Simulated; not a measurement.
**Ce on a Sn site in SnO2: two starts of the same cell**

Level of theory: PBE+U (Ce 5 eV), one run with spin polarisation and one without, scalar-relativistic; plane waves to 420 eV (PAW set soft_2), k-mesh 3×3×3.

The host crystal:

```xyz
6
Lattice="4.8272 0.0000 0.0000 0.0000 4.8272 0.0000 0.0000 0.0000 3.2382" Properties=species:S:1:pos:R:3 pbc="T T T"
Sn    2.4136    2.4136    1.6191
Sn    0.0000    0.0000    0.0000
O     0.9337    3.8935    1.6191
O     3.8935    0.9337    1.6191
O     1.4799    1.4799    0.0000
O     3.3473    3.3473    0.0000
```

The dopant sits at (0.500, 0.500, 0.500) in fractions of that cell, in a supercell of 24 atoms (matrix rows [[-1,1,0],[-1,-1,0],[1,0,2]]). It takes 1 of 8 such atoms, so the crystal is heavily doped. The two runs start Ce with different moments and its neighbours at different distances; then the atoms relax.

```tsv
start	starting moment on Ce (μB)	final moment along the start's (μB)	moment of the cell (μB)	4f electrons (Löwdin, with covalent weight)	nearest neighbours (Å)	gap on the mesh (eV)	carrier in a band of the host
first (2.09 Å to the neighbours)	0	0.00	0.00	–	6 O at 2.16 to 2.23	1.42	no
second (2.26 to 2.33 Å to the neighbours)	1	0.00	0.00	0.8	6 O at 2.16 to 2.23	1.42	no
```

**Question.** Which start ends lower?

**Answer.** Neither: both end within 0.01 eV, with a moment that matches Ce4+ (4f0).

Caveats: a moment set at the start was lost; open f or d shells may hold a state above the lowest; the supercell is small; the atoms kept the symmetry of the start, so a distorted state could lie lower; a known weakness of the program can leave open 4f or 5f shells on a higher state.

Cost: 8 of the runs behind this took 2.2 s to 6 min of wall time each (median 31 s), on 8 threads of Arm Neoverse V1. Of these: PBE single point (24 atoms), 2.2 s; PBE cell relaxation (6 atoms), 9.5 s; PBE phonon run, 32 s; PBE+U relaxation (4 runs, 24 atoms), 29 s to 6 min each. The times give a sense of scale, and aren't a controlled comparison. The machines were shared with other jobs. The program was a development build.
